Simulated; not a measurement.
Theory: DFT PBE, scalar-relativistic, plane waves, PAW.

Cutoff 420 eV; k points 10×10×4 on the computed 4-atom cell (Γ-centred); Gaussian smearing, width 0.10 eV; no spin polarisation.

Structure with the computed forces (eV/Å) in the last three columns:

```xyz
4
Lattice="3.6737 -0.1046 0.0214 -0.1046 3.5248 0.0333 0.0582 0.0907 9.7806" Properties=species:S:1:pos:R:3:forces:R:3 pbc="T T T" pressure_GPa=0.53
Na    0.0766   -0.0776    4.7211   -0.0320    0.0040    0.0920
Na    1.6870    1.9944    8.3105    0.2390   -0.0640   -0.4980
Na    1.6217    1.6231    1.7400    0.0780    0.0650    0.2860
Cl    0.2712    0.0164   -0.0460   -0.2850   -0.0050    0.1200
```

Stress tensor (GPa, compression positive):

```
-0.30 -0.09 -0.40
-0.09  1.08  0.17
-0.40  0.17  0.81
```

Time and hardware: the PBE single point behind this (4 atoms in its input) took 23 s on one thread (processor not recorded). The program was a development build.
